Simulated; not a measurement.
# Straining OsRu

Method: DFT PBE, scalar-relativistic, plane waves, PAW. (420 eV cutoff, 18×18×10 k-mesh, Gaussian smearing of 0.10 eV, no spin polarisation)

The relaxed crystal:

```
Ru Os
1.0
     2.73519    0.00000    0.00000
    -1.36759    2.36874    0.00000
     0.00000    0.00000    4.32807
Ru Os
1 1
Direct
  0.33333 0.66667 0.00000
  0.66667 0.33333 0.50000
```

Deformation: c alone is stretched, the rest of the cell is held and the atoms relax, all within the symmetry that the strain leaves. Energies are extrapolated to zero smearing.

Spin–orbit coupling is left out, which can shift energies with elements as heavy as these.

(1) Give the structure at -6.0 %.

Answers

(1)
```
Ru Os
1.0
     2.73519    0.00000    0.00000
    -1.36759    2.36874    0.00000
     0.00000    0.00000    4.06838
Ru Os
1 1
Direct
  0.33333 0.66667 0.00000
  0.66667 0.33333 0.50000
```
Space group P-6m2 (187), 127.4 meV/atom over the relaxed crystal.

Timing: 7 of the runs behind this (PBE single point; inputs of 2 atoms) needed 7.3 to 7.5 s of wall time each (median 7.3 s), on one thread (processor not recorded). The program was a development build.
